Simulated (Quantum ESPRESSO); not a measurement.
LiBr under changes of volume

One of the cells (20.812 Å³/atom); the others are scaled copies at fixed shape and fractional positions:

```
Br Li
1.0
     0.00000    2.75065    2.75065
     2.75065    0.00000    2.75065
     2.75065    2.75065    0.00000
Br Li
1 1
Direct
  0.50000 0.50000 0.50000
  0.00000 0.00000 0.00000
```

```yaml
Program: Quantum ESPRESSO 7.5
Functional: PBEsol
Potentials_or_basis: GBRV 1.5 PBEsol
Cutoff: 612 eV
Density_cutoff: 4898 eV
k_mesh: 8 × 8 × 8
Occupations: fermi-dirac, width 0.05 eV
Spin: no spin polarisation
```

```tsv
volume (Å³/atom)	energy over the lowest point (meV/atom)	pressure (GPa)	gap on the mesh (eV)
19.563	0.12	0.3	5.04
19.979	0.00	-0.3	4.94
20.395	1.38	-0.8	4.85
20.812	4.10	-1.3	4.76
21.228	?	?	?
21.644	13.01	-2.1	4.60
22.060	18.95	-2.5	4.53
```

Q: What does the run at 21.228 Å³/atom give?

A: Energy over the lowest point 8.02 meV/atom; pressure -1.7 GPa; gap on the mesh 4.68 eV.

Worked out: A Birch-Murnaghan fit of order 3 (a polynomial in V^(-2/3)) to the other rows has its minimum at 19.80 Å³/atom with B0 = V·E''(V) = 29 GPa and B' = 4.4. It gives 8.02 meV/atom at 21.228 Å³/atom, against the run's 8.02, and -dE/dV = -1.7 GPa, against -1.7. A straight line through the other rows of the gap, of slope -4.24 eV per unit of ln V (its deformation potential), gives 4.68 eV, against the run's 4.68.

Energies are extrapolated to zero smearing.

Spin-orbit coupling on Br is left out.

Run times: 7 timed runs behind this (PBEsol single point; inputs of 2 atoms) took 5.7 to 8.8 s of wall time each (median 6 s), on 2 MPI ranks of Arm Neoverse V2. Launch command: `OMP_NUM_THREADS=1 mpirun -n 2 pw.x -nk 2 -in pw.in > pw.out`. The hosts were shared, so the times are rough.
